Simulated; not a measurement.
Crystal: YbP.

```
Yb P
1.0
     0.00000    2.77575    2.77575
     2.77575    0.00000    2.77575
     2.77575    2.77575    0.00000
Yb P
1 1
Cartesian
  2.7757 2.7757 2.7757
  0.0000 0.0000 0.0000
```

```yaml
Program: an electronic-structure code
Task: relaxation of cell and atoms
Functional: RPBE
Potentials_or_basis: built-in PAW
Cutoff: "420 eV (not typed: the program's choice for these potentials)"
k_mesh: 8 × 8 × 8
Occupations: fermi-dirac, width 0.05 eV
Spin: collinear spin, ferromagnetic start
Starting_moments: "[1.0, 0.0] μB"
```

At the start: volume 21.39 Å³/atom.

How do energy, volume and symmetry change on relaxing?

It ends after 5 steps and the volume is 22.97 Å³/atom (+7.4 %); space group Fm-3m (No. 225, to 0.05 Å); moment 0.00 μB per cell.

Step by step:
| step | energy change (eV) | largest force (eV/Å) | volume (Å³) |
| --- | --- | --- | --- |
| 1 | 0.0000 | 0.0000 | 42.77 |
| 2 | -0.0318 | 0.0000 | 47.92 |
| 3 | -0.0465 | 0.0000 | 46.16 |
| 4 | -0.0467 | 0.0000 | 45.95 |
| 5 | -0.0471 | 0.0000 | 45.95 |

Final structure:
```
CELL_PARAMETERS angstrom
0.00000 2.84283 2.84283
2.84283 0.00000 2.84283
2.84283 2.84283 0.00000
ATOMIC_POSITIONS crystal
Yb 0.50000 0.50000 0.50000
P 0.00000 0.00000 0.00000
```

Caveat: the plane-wave basis is chosen anew once the cell has moved, so the energies of steps on either side of that aren't comparable; without U or exact exchange the f levels are misplaced, which can close gaps and shift moments and volumes; the PAW data sets come from PBE, with cores solved anew for the run's functional, which leaves a small shift of forces and pressure; the starting moments weren't kept.

The RPBE cell relaxation behind this (2 atoms in its input) took 16 s (wall time) on 2 threads of Arm Neoverse V1, with a peak memory of 0.36 GiB. The command was `dft run input.yaml --threads 2 --pin off --max-ram 5632MiB --backend cpu --events-out ev --progress --plain --runs-dir out`. The host was shared, and the program was a development build.
